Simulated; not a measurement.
**Sr3InRhO6: field gradients at two levels of theory**

Cell: a Materials Project structure (computed, not necessarily an observed phase), ions relaxed with PBE at fixed cell.

```cif
data_Sr3InRhO6
_symmetry_space_group_name_H-M 'R-3c:H'
_symmetry_Int_Tables_number 167
_cell_length_a 9.7392
_cell_length_b 9.7392
_cell_length_c 11.5862
_cell_angle_alpha 90.000
_cell_angle_beta 90.000
_cell_angle_gamma 120.000
loop_
_atom_site_label
_atom_site_type_symbol
_atom_site_symmetry_multiplicity
_atom_site_Wyckoff_symbol
_atom_site_fract_x
_atom_site_fract_y
_atom_site_fract_z
Sr Sr 18 e 0.6667 0.7010 0.5833
In In 6 a 0.0000 0.0000 0.2500
Rh Rh 6 b 0.0000 0.0000 0.5000
O O 36 f 0.4876 0.8408 0.5524
```

One atom of each set is listed; the run and its k-mesh use a cell of 22 atoms with edges of 6.82, 6.82, 6.82 Å.

First run. The numbers come from a DFT calculation (PBE, plane waves and PAW, scalar-relativistic, 420 eV cutoff, Γ-centred 3×3×3 k-points, Fermi–Dirac smearing 0.02 eV).

| site | V_zz (10²¹ V/m²) | η |
| --- | --- | --- |
| Sr | 4.08 | 0.10 |
| In | -8.74 | 0.00 |
| Rh | 3.94 | 0.00 |
| O | -6.47 | 0.83 |

Second run. The same atoms and settings, except that the functional is LDA.

Task: Given the first result, estimate the second.

Result: 

```
site   V_zz     η  change of V_zz
  Sr   3.94  0.10           -0.14
  In  -8.62  0.00           +0.12
  Rh   4.32  0.00           +0.38
   O  -6.46  0.82           +0.01
```

The largest change of V_zz is on Rh, from 3.94 to 4.32. In per cent, |V_zz| changes by -3 on Sr, -1 on In, +10 on Rh, 0 on O (all sites that start above 0.5).

Without spin–orbit coupling (the program notes it for In, Rh and Sr) the gradients can shift by some per cent, and by up to a factor of two, as the program warns.
For the first run: With these PAW files V_zz is typically within 2 to 3 % of all-electron values, but misses above 10 % occur on Rh.
For the second run: At this cell the LDA pressure is -11 GPa, so with LDA the cell would shrink if it were relaxed. The largest force is 0.5 eV/Å, so the atoms aren't at the calculated equilibrium and relaxing them would move these values.

Run times: of two timed runs behind this (inputs of 22 atoms), the shorter needed 17 s of wall time and the longer 38 s, on one thread of Intel Xeon 6975P-C (Granite Rapids). Launch command: `dft run input.yaml --threads 1 --pin off --max-ram 2560MiB --backend cpu --events-out ev --progress --plain --runs-dir out`. The hosts were shared, and the program was a development build.
